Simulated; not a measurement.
Runs of the program on SnAs. Symmetry: Fm-3m, No. 225, cubic system. Conventional cell: a = 5.681 Å, b = 5.681 Å, c = 5.681 Å, α = 90.00°, β = 90.00°, γ = 90.00°. Around Sn (site symmetry m-3m) lie 6 As at 2.84 Å. As (site symmetry m-3m) has 6 Sn at 2.84 Å as nearest neighbours.

| task | level | spin | cutoff (eV) | points for each segment of the path | atoms under strain | q mesh | gap on the mesh (eV) | pressure (GPa) | V0 of scaled cells (Å³/atom) | B0 (GPa) |
| --- | --- | --- | --- | --- | --- | --- | --- | --- | --- | --- |
| equation of state | r2SCAN | off | 500 | - | - | - | - | - | (a) | 69 |
| band structure | LDA | off | 420 | 14 | - | - | none | -0.4 | - | - |
| band structure | PBEsol | SOC, no magnetisation | 420 | 14 | - | - | none | 1.3 | - | - |
| equation of state | LDA | off | 420 | - | - | - | - | - | (b) | 75 |
| elastic constants | PBEsol | off | 420 | - | relaxed | - | none | 1.4 | - | - |
| phonons | PBEsol | off | 420 | 8 | - | 2 × 2 × 2 | none | - | - | - |
| density of states | PBEsol | off | 420 | - | - | - | none | 1.4 | - | - |
| band structure | r2SCAN | off | 500 | 14 | - | - | none | 2.9 | - | - |

Alike in all rows: potentials or basis built-in PAW; cell as given; k mesh 8 × 8 × 8; smearing fermi-dirac 0.05 eV.

Task: Fill in the values left out.

Result: (a) 23.81; (b) 22.81.

Caveats: the PAW data sets come from PBE, with cores solved anew for the run's functional, which leaves a small shift of forces and pressure (some runs); spin-orbit coupling is left out, which moves the levels of the heavy elements (some runs); the PAW data sets were made with another functional, which shifts forces and pressure a little (some runs); elastic constants of metals need much finer meshes, so these are rough (some runs).

A k mesh can miss the band edges, and rows without SOC leave out spin-orbit coupling on As, Sn.

A gap of «none» marks a metal or a gap under the smearing width.

Cost: 8 timed runs behind this took 1.6 to 27 s of wall time each (median 7.7 s), on 2 threads of AMD EPYC 7R13 (Zen 3). For example: LDA band structure (2 atoms), 2.8 s; r2SCAN band structure (2 atoms), 3.8 s; LDA equation of state (2 atoms), 7.3 s; r2SCAN equation of state (2 atoms), 14 s; PBEsol band structure with spin-orbit coupling (2 atoms), 20 s; PBEsol phonon run, 27 s. Each time covers all that its run computed. The hosts were shared, so the times are rough. The program was a development build.
